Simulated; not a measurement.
Crystal: GdNi.

```
Gd Ni
1.0
     1.88900   -5.18250    0.00000
     1.88900    5.18250    0.00000
     0.00000    0.00000    4.22100
Gd Ni
2 2
Direct
  0.14000 0.86000 0.75000
  0.86000 0.14000 0.25000
  0.42800 0.57200 0.75000
  0.57200 0.42800 0.25000
```

* Program: an electronic-structure code
* Task: relaxation of cell and atoms
* Functional: PBEsol
* Dispersion: D3(BJ)-ATM
* Potentials or basis: built-in PAW
* Cutoff: 420 eV (not typed: the program's choice for these potentials)
* k mesh: 8 × 8 × 6
* Occupations: fermi-dirac, width 0.05 eV
* Spin: collinear spin, ferromagnetic start
* Starting moments: [7.0, 7.0, 1.0, 1.0] μB

At the start: volume 20.66 Å³/atom.

Where does the relaxation end?

It ends after 7 steps and the volume is 18.64 Å³/atom (-9.8 %); space group Cmcm (No. 63, to 0.05 Å); moment 14.39 μB per cell.

The path:
```tsv
step	energy change (eV)	largest force (eV/Å)	volume (Å³)
1	0.0000	0.2257	82.65
2	-0.1748	0.1529	71.90
3	-0.2043	0.1103	74.95
4	-0.2051	0.0895	74.88
5	-0.2070	0.0064	74.60
6	-0.2071	0.0032	74.57
7	-0.2051	0.0033	74.57
```

Final structure:
```yaml
crystal:
  lattice:
    - [1.81189, -4.97221, 0.00000]
    - [1.81189, 4.97221, 0.00000]
    - [0.00000, 0.00000, 4.13873]
  atoms:
    - { symbol: Gd, position: [0.13991, 0.86009, 0.75000] }
    - { symbol: Gd, position: [0.86009, 0.13991, 0.25000] }
    - { symbol: Ni, position: [0.42591, 0.57409, 0.75000] }
    - { symbol: Ni, position: [0.57409, 0.42591, 0.25000] }
```

Caveat: the plane-wave basis is chosen anew once the cell has moved, so the energies of steps on either side of that aren't comparable; without U or exact exchange the f levels are misplaced, which can shift volumes; pairwise dispersion overbinds metals, which lowers pressure and volume; the PAW data sets come from PBE, with cores solved anew for the run's functional, which leaves a small shift of forces and pressure.

The run behind this (4 atoms in its input) took 6.6 min on 2 threads of Arm Neoverse N1, with a peak memory of 0.78 GiB. Launch command: `dft run input.yaml --threads 2 --pin off --max-ram 5632MiB --backend cpu --events-out ev --progress --plain --runs-dir out`. The host was shared, so the time is rough. The program was a development build.
